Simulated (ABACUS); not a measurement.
InP:

```
CELL_PARAMETERS angstrom
4.16811 0.00000 0.00000
-2.08406 3.60969 0.00000
0.00000 0.00000 6.83999
ATOMIC_POSITIONS crystal
In 0.33333 0.66667 0.00020
In 0.66667 0.33333 0.50020
P 0.33333 0.66667 0.37480
P 0.66667 0.33333 0.87480
```

Measurements of this composition are mostly on another form, of space group No. 216.

Base run:

```yaml
Program: ABACUS 3.10.1
Functional: WC
Potentials_or_basis: SG15 ONCV 1.2 PBE
Cutoff: 1361 eV
Density_cutoff: 5442 eV
Basis: DZP LCAO (the cutoffs set its grid)
k_mesh: 7 × 7 × 4
Occupations: fermi-dirac, width 0.05 eV
Spin: no spin polarisation
```

Its results: band gap on the k mesh 0.65 eV, direct; pressure 0.5 GPa.

Q: The run is repeated on the same cell with these changes: functional from WC to r2SCAN. What comes out?

A: Band gap on the k mesh 0.74 eV, direct; pressure -0.2 GPa.

Caveats: the atomic orbitals were generated for these runs and aren't a published set; the potentials were made for another functional, which shifts forces and pressure; spin-orbit coupling is left out, which moves the levels of the heavy elements; the basis of atomic orbitals isn't converged, which shifts pressures, moduli and gaps.

Wall time of the runs with 4 atoms in the input: WC single point, 14 s; r2SCAN single point, 48 s. They ran on 4 MPI ranks of Intel Xeon Platinum 8375C (Ice Lake). The times give a sense of scale, and aren't a controlled comparison. The hosts were shared with other jobs.
